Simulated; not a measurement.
Permittivity against band gap in insulators

Plane-wave DFT, PBEsol, scalar-relativistic PAW potentials, cutoff 420 eV, no spin-orbit coupling; no spin polarisation. Relaxed crystals; ε∞, Born charges and zone-centre modes by linear response, the static permittivity ε0 as ε∞ plus the sum over polar modes (harmonic, 0 K, means of the diagonal; stability checked at Γ only), gaps on the k mesh. A strong mode gives over 5 % of ε0 − ε∞.

```tsv
crystal	k mesh	gap (eV)	ε∞	largest Born charge (e)	lowest strong polar mode (cm⁻¹)
CaF₂ (Fm-3m)	8×8×8	7.25	2.32	2.38	249
YOF (R-3m)	6×6×6	4.96	3.48	3.69	227
MgO (Fm-3m)	10×10×10	4.62	3.25	1.98	388
MgO₂ (Pa-3)	6×6×6	3.97	3.05	2.04	217
HfO₂ (P2_1/c)	6×6×6	3.97	4.95	5.15	227
```

Q: Order these by static permittivity, and say what decides it.

A: HfO₂ (P2_1/c) 18.2, YOF (R-3m) 13.0, MgO (Fm-3m) 10.4, CaF₂ (Fm-3m) 8.1, MgO₂ (Pa-3) 6.6. The lattice part ε0 − ε∞ is a sum over polar modes of terms that go as (mode charge)²/(Mω² V), with M the moving mass and V the cell volume. Mω² is the mode's spring constant, so weak springs, large Born charges and dense packing raise it. It is largest in HfO₂ (P2_1/c) (13.2), although MgO₂ (Pa-3) has the lowest strong polar mode: the modes near it give only 7 % of that crystal's lattice part, and charges and cell volume count as much as frequency.

Q: How thick may each film be at an equivalent oxide thickness of 1 nm, and which holds back direct tunnelling best?

A: A film of permittivity κ = ε0 and thickness t has the capacitance of SiO₂ (κ = 3.9) of thickness t × 3.9/κ, so t = κ/3.9 nm: CaF₂ (Fm-3m) 2.1 nm, YOF (R-3m) 3.3 nm, MgO (Fm-3m) 2.7 nm, MgO₂ (Pa-3) 1.7 nm, HfO₂ (P2_1/c) 4.7 nm. The tunnelling current falls as exp(−2t√(2m*Φ)/ħ), so at fixed capacitance the exponent goes as κ√(m*Φ). Band offsets and tunnelling masses weren't computed; with a barrier in proportion to the gap and equal masses the measure is κ√E_g: HfO₂ (P2_1/c) 36, YOF (R-3m) 29, MgO (Fm-3m) 22, CaF₂ (Fm-3m) 22, MgO₂ (Pa-3) 13. By it HfO₂ (P2_1/c) leads, with the highest κ too. A real choice also needs offsets of over 1 eV to both bands of the channel, stability against it, and few traps; Kohn–Sham gaps are too small and ε∞ somewhat too large, and films are often amorphous or of another phase.

Cost: about 100 core-minutes for the runs cited, on Arm Neoverse V1 (shared hosts).